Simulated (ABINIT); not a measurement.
# BaO2 (I4/mmm) in ABINIT: convergence with smearing width

Aim: find how far smearing width must go before the results for BaO2 settle, at PBE. This setting moves, with any that are tied to it; all else stays.

Everything below comes from runs of ABINIT 10.8.3 (patched build). Logs are shortened: lines on timing, memory, paths and dates and some standing lists are left out, and cuts for length are marked. The log counts tension as positive stress, the text compression.

**1. The crystal as given**

It takes space group I4/mmm (No. 139, tetragonal). The conventional cell has a = 3.802 Å, b = 3.802 Å, c = 6.779 Å, α = 90.00°, β = 90.00°, γ = 90.00°. Around Ba (site symmetry 4/mmm) lie 10 O at 2.65 to 2.79 Å. Around O (site symmetry 4mm) lie 1 O at 1.48 Å.

**2. With smearing width 0.272 eV**

run.abi

```
# Pseudopotentials
pp_dirpath "./"
pseudos "Ba.GGA_PBE-JTH.xml, O.GGA_PBE-JTH.xml"

# Structure
acell 3*1.0
rprim
    -3.5919914177     3.5919914177     6.4048487542
     3.5919914177    -3.5919914177     6.4048487542
     3.5919914177     3.5919914177    -6.4048487542
ntypat 2
znucl 56 8
natom 3
typat 1 2 2
xred
     0.0000000000     0.0000000000     0.0000000000
     0.6093000000     0.6093000000     0.0000000000
     0.3907000000     0.3907000000     0.0000000000

# Plane-wave basis
ecut 23.0
pawecutdg 45.0
pawxcdev 0

# k points
kptopt 1
ngkpt 10 10 10
nshiftk 1
shiftk 0.0 0.0 0.0

# Exchange and correlation
ixc 11

# Bands and occupations
nband 15
occopt 7
tsmear 0.272 eV

# SCF cycle
nstep 100
tolvrs 1.0e-9

# Output
iomode 3
prtwf 0
prtden 0
prteig 0
prtebands 0
enunit 1
```

Potentials or basis: JTH PAW PBE v2.0.

Launch:

```bash
abinit run.abi > log 2>&1
```

Wall time 98 s (1 thread of Arm Neoverse V1, shared host); peak memory 0.2 GiB.

It converged, with:

| Quantity | Value |
| --- | --- |
| Free energy | -1583.0389 eV |
| Pressure | 4.3 GPa |
| Largest force | 0.065 eV/Å |
| Band gap on the k mesh | 2.17 eV, direct |

**3. With smearing width 0.2 eV**

run.abi, as its differences from that of step 2:

```diff
@@ -36,3 +36,3 @@
 occopt 7
-tsmear 0.272 eV
+tsmear 0.2 eV
```

Potentials or basis: JTH PAW PBE v2.0.

Launch:

```bash
abinit run.abi > log 2>&1
```

Wall time 100 s (1 thread of Arm Neoverse V1, shared host); peak memory 0.2 GiB.

It converged, with:

```yaml
Free_energy: -1583.0389 eV
Pressure: 4.3 GPa
Largest_force: 0.065 eV/Å
Band_gap_on_the_k_mesh: 2.17 eV, direct
```

**4. With smearing width 0.136 eV**

run.abi, as its differences from that of step 3:

```diff
@@ -36,3 +36,3 @@
 occopt 7
-tsmear 0.2 eV
+tsmear 0.136 eV
```

Launch:

```bash
abinit run.abi > log 2>&1
```

Wall time 98 s (1 thread of Arm Neoverse V1, shared host); peak memory 0.2 GiB.

Results (log left out):

```
Free energy            : -1583.0389 eV
Pressure               : 4.3 GPa
Largest force          : 0.065 eV/Å
Band gap on the k mesh : 2.17 eV, direct
```

**5. With smearing width 0.1 eV**

run.abi, as its differences from that of step 4:

```diff
@@ -36,3 +36,3 @@
 occopt 7
-tsmear 0.136 eV
+tsmear 0.1 eV
```

Launch:

```bash
abinit run.abi > log 2>&1
```

Wall time 99 s (1 thread of Arm Neoverse V1, shared host); peak memory 0.2 GiB.

Results (log left out):

```yaml
Free_energy: -1583.0389 eV
Pressure: 4.3 GPa
Largest_force: 0.065 eV/Å
Band_gap_on_the_k_mesh: 2.17 eV, direct
```

**6. With smearing width 0.05 eV**

run.abi, as its differences from that of step 5:

```diff
@@ -36,3 +36,3 @@
 occopt 7
-tsmear 0.1 eV
+tsmear 0.05 eV
```

Potentials or basis: JTH PAW PBE v2.0.

Launch:

```bash
abinit run.abi > log 2>&1
```

It took 100 s on 1 thread of Arm Neoverse V1, shared host; peak memory 0.2 GiB.

It converged, with:

```
Free energy            : -1583.0389 eV
Pressure               : 4.3 GPa
Largest force          : 0.065 eV/Å
Band gap on the k mesh : 2.17 eV, direct
```

**7. With smearing width 0.025 eV**

run.abi, as its differences from that of step 6:

```diff
@@ -36,3 +36,3 @@
 occopt 7
-tsmear 0.05 eV
+tsmear 0.025 eV
```

Launch:

```bash
abinit run.abi > log 2>&1
```

It took 98 s on 1 thread of Arm Neoverse V1, shared host; peak memory 0.2 GiB.

It converged, with:

- Free energy: -1583.0389 eV
- Pressure: 4.3 GPa
- Largest force: 0.065 eV/Å
- Band gap on the k mesh: 2.17 eV, direct

**8. With smearing width 0.01 eV**

run.abi, as its differences from that of step 7:

```diff
@@ -36,3 +36,3 @@
 occopt 7
-tsmear 0.025 eV
+tsmear 0.01 eV
```

Potentials or basis: JTH PAW PBE v2.0.

Launch:

```bash
abinit run.abi > log 2>&1
```

run.abo:

```text
.Version 10.8.3 of ABINIT
 Symmetries : space group I4/m m m (#139); Bravais tI (body-center tetrag.)
================================================================================
 Values of the parameters that define the memory need of the present run
     intxc =       0    ionmov =       0      iscf =      17    lmnmax =      18
     lnmax =       6     mgfft =      36  mpssoang =       3    mqgrid =    3001
     natom =       3  nloc_mem =       2    nspden =       1   nspinor =       1
    nsppol =       1      nsym =      16    n1xccc =       1    ntypat =       2
    occopt =       7   xclevel =       2
       mpw =        1762          nfft =       46656          nkpt =         102
 PAW method is used; the additional fine FFT grid is defined by:
   mgfftf=        50    nfftf =    125000
================================================================================
================================================================================

--------------------------------------------------------------------------------
------------- Echo of variables that govern the present computation ------------
--------------------------------------------------------------------------------
 -outvars: echo values of preprocessed input variables --------
            acell      1.0000000000E+00  1.0000000000E+00  1.0000000000E+00 Bohr
              amu      1.37327000E+02  1.59994000E+01
             ecut      2.30000000E+01 Hartree
           enunit           1
                       outvar_i_n : Printing only first  50 k-points.
              ixc          11
                       outvar_i_n : Printing only first  50 k-points.
         kptrlatt       10    0    0      0   10    0      0    0   10
          kptrlen      7.18398284E+01
            natom           3
            nband          15
            ngfft          36      36      36
          ngfftdg          50      50      50
             nkpt         102
            nstep         100
             nsym          16
           ntypat           2
                       prtocc : prtvol=0, do not print more k-points.
           occopt           7
        pawecutdg      4.50000000E+01 Hartree
         pawxcdev           0
           prtden           0
        prtebands           0
           prteig           0
            prtwf           0
            rprim     -3.5919914177E+00  3.5919914177E+00  6.4048487542E+00
                       3.5919914177E+00 -3.5919914177E+00  6.4048487542E+00
                       3.5919914177E+00  3.5919914177E+00 -6.4048487542E+00
          spgroup         139
           tolvrs      1.00000000E-09
           tsmear      3.67493222E-04 Hartree
            typat      1  2  2
           useylm           1
                       outvars : Printing only first  50 k-points.
           xangst      0.0000000000E+00  0.0000000000E+00  0.0000000000E+00
                      -3.4906486845E-17  6.3235995357E-17  4.1302009772E+00
                       4.6168724558E-17 -2.8003060721E-17  2.6483990182E+00
            xcart      0.0000000000E+00  0.0000000000E+00  0.0000000000E+00
                      -6.5963700154E-17  1.1949871252E-16  7.8049486919E+00
[... 137 lines left out ...]
    1       0.000000000000      0.000000000000      0.000000000000
    2      -0.008136904829     -0.008136904829      0.008136904829
    3       0.008136904829      0.008136904829     -0.008136904829

 cartesian coordinates (angstrom) at end:
    1      0.00000000000000     0.00000000000000     0.00000000000000
    2     -0.00000000000000     0.00000000000000     4.13020097720181
    3      0.00000000000000    -0.00000000000000     2.64839901820573

 cartesian forces (hartree/bohr) at end:
    1     -0.00000000000000    -0.00000000000000     0.00000000000000
    2      0.00000000000000     0.00000000000000     0.00127042887994
    3      0.00000000000000    -0.00000000000000    -0.00127042887994
 frms,max,avg= 5.9888592E-04 1.2704289E-03   0.000E+00  0.000E+00  0.000E+00 h/b

 cartesian forces (eV/Angstrom) at end:
    1     -0.00000000000000    -0.00000000000000     0.00000000000000
    2      0.00000000000000     0.00000000000000     0.06532807963264
    3      0.00000000000000    -0.00000000000000    -0.06532807963264
 frms,max,avg= 3.0795952E-02 6.5328080E-02   0.000E+00  0.000E+00  0.000E+00 e/A
 length scales=  1.000000000000  1.000000000000  1.000000000000 bohr
              =  0.529177210544  0.529177210544  0.529177210544 angstroms
 Fermi (or HOMO) energy (eV) =   5.23523   Average Vxc (eV)= -10.27338
 Eigenvalues (   eV  ) for nkpt= 102  k points:
 kpt#   1, nband= 15, wtk=  0.00100, kpt=  0.0000  0.0000  0.0000 (reduced coord)
 -23.22039  -17.57749  -11.26230   -7.91247   -7.90336   -7.90336   -3.18757   -0.38656
  -0.38656    1.92908    1.92908    6.44127    7.79424    8.30034   10.39656
 prteigrs : prtvol=0 or 1, do not print more k-points.

--- !EnergyTerms
iteration_state     : {dtset: 1, }
comment             : Components of total free energy in Hartree
kinetic             :  2.42728200202238E+01
hartree             :  1.26234869627829E+01
xc                  : -1.55544949393997E+01
Ewald energy        : -4.73571311754193E+01
psp_core            :  4.71679289484328E+00
local_psp           : -3.99711631700615E+01
PAW spherical_terms :  3.09408595648741E+00
internal            : -5.81756034505431E+01
'-kT*entropy'       : -6.07798207143432E-16
total_energy        : -5.81756034505431E+01
total_energy_eV     : -1.58303881558575E+03
...

--- !EnergyTermsDC
iteration_state     : {dtset: 1, }
comment             : '"Double-counting" decomposition of free energy'
band_energy         : -5.59238299699663E+00
Ewald energy        : -4.73571311754193E+01
psp_core            :  4.71679289484328E+00
xc_dc               : -1.22122748640396E+01
PAW spherical_terms :  2.26938871883742E+00
internal            : -5.81756074227748E+01
'-kT*entropy'       : -6.07798207143432E-16
total_energy_dc     : -5.81756074227748E+01
total_energy_dc_eV  : -1.58303892367568E+03
...

--- !EnergyTermsWithPAWCore
iteration_state     : {dtset: 1, }
comment             : 'Components of total free energy, including PAW core contributions'
Total energy        : -8.28620456690995E+03
Total energy DC     : -8.28620457088218E+03
Total energy (eV)   : -2.25479112983398E+05
Total energy DC (eV): -2.25479113091488E+05
...

 Cartesian components of stress tensor (hartree/bohr^3)
  sigma(1 1)= -1.33232811E-04  sigma(3 2)=  0.00000000E+00
  sigma(2 2)= -1.33232811E-04  sigma(3 1)=  0.00000000E+00
  sigma(3 3)= -1.70027209E-04  sigma(2 1)=  0.00000000E+00

-Cartesian components of stress tensor (GPa)         [Pressure=  4.2807E+00 GPa]
- sigma(1 1)= -3.91984463E+00  sigma(3 2)=  0.00000000E+00
- sigma(2 2)= -3.91984463E+00  sigma(3 1)=  0.00000000E+00
- sigma(3 3)= -5.00237319E+00  sigma(2 1)=  0.00000000E+00

== END DATASET(S) ==============================================================
================================================================================

 -outvars: echo values of variables after computation  --------
            acell      1.0000000000E+00  1.0000000000E+00  1.0000000000E+00 Bohr
           etotal     -5.8175607423E+01
            fcart     -8.0490331326E-20 -8.2101864933E-21  7.2280144832E-20
                       2.6821230310E-20  9.9101375142E-20  1.2704288799E-03
                       5.3669101016E-20 -9.0891188649E-20 -1.2704288799E-03
            rprim     -3.5919914177E+00  3.5919914177E+00  6.4048487542E+00
                       3.5919914177E+00 -3.5919914177E+00  6.4048487542E+00
                       3.5919914177E+00  3.5919914177E+00 -6.4048487542E+00
           strten     -1.3323281091E-04 -1.3323281091E-04 -1.7002720866E-04
                       0.0000000000E+00  0.0000000000E+00  0.0000000000E+00
           xangst      0.0000000000E+00  0.0000000000E+00  0.0000000000E+00
                      -3.4906486845E-17  6.3235995357E-17  4.1302009772E+00
                       4.6168724558E-17 -2.8003060721E-17  2.6483990182E+00
             xred      0.0000000000E+00  0.0000000000E+00  0.0000000000E+00
                       6.0930000000E-01  6.0930000000E-01  7.4519961414E-18
                       3.9070000000E-01  3.9070000000E-01  4.7784258862E-18
 Calculation completed.
```

Wall time 99 s (1 thread of Arm Neoverse V1, shared host); peak memory 0.2 GiB.

What came out:

| Quantity | Value |
| --- | --- |
| Free energy | -1583.0389 eV |
| Pressure | 4.3 GPa |
| Largest force | 0.065 eV/Å |
| Band gap on the k mesh | 2.17 eV, direct |

**9. Summary**

```tsv
smearing width	energy less the tightest run, at zero smearing (meV/atom)	SCF cycles	CPU time (s)	peak memory (GiB)
0.272 eV	0.00	11	98	0.2
0.2 eV	0.00	11	100	0.2
0.136 eV	0.00	11	98	0.2
0.1 eV	0.00	11	99	0.2
0.05 eV	0.00	11	100	0.2
0.025 eV	0.00	11	98	0.2
0.01 eV	0.00	11	99	0.2
```

Against the tightest run, the energy stays within 1 meV/atom from 0.272 eV on. The tightest run that finished is the yardstick and may itself not be fully converged.

Caveats: this set's barium file shifts pressures by 1.5 GPa and gaps by 0.1 eV against other sets; spin-orbit coupling is left out, which moves the levels of the heavy elements; the atomic spheres overlap.
